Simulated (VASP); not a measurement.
HgO, 2 atoms in the cell. It takes space group F-43m (No. 216, cubic). The conventional cell has a = 5.291 Å, b = 5.291 Å, c = 5.291 Å, α = 90.00°, β = 90.00°, γ = 90.00°. Hg (site symmetry -43m) is surrounded by 4 O at 2.29 Å. O (site symmetry -43m) has 4 Hg at 2.29 Å as nearest neighbours. The cell comes from a database or a generator and needn't be the stable form of this composition. The cell isn't the ideal one: Cd -> Hg, S -> O on all its sites, cell and atoms relaxed.

```yaml
Program: VASP 6.6.1
Task: single point
Functional: PBE
Potentials_or_basis: VASP PAW PBE potentials, release 64 (Hg, O)
Cutoff: 520 eV
k_mesh: 14 × 14 × 14
Occupations: gaussian, width 0.1 eV
Spin: no spin polarisation
Dipole_correction: no
Further_INCAR_settings: ALGO = Normal; EDIFF = 1e-06; NBANDS = 16
```

Potentials or basis: VASP PAW PBE potentials, release 64 (Hg, O).

Command:

```console
$ cat potpaw_PBE.64/Hg/POTCAR potpaw_PBE.64/O/POTCAR > POTCAR
$ mpirun -np 1 vasp_std > vasp.out
```

Hardware: 1 thread of Intel(R) Xeon(R) Platinum 8488C (Sapphire Rapids) (shared host).

How long does it take, and how much memory?

Run time: 29 s on 1 thread of Intel(R) Xeon(R) Platinum 8488C (Sapphire Rapids) (shared host), peak memory 0.2 GiB. Counts: scf iterations 13, k points 104.
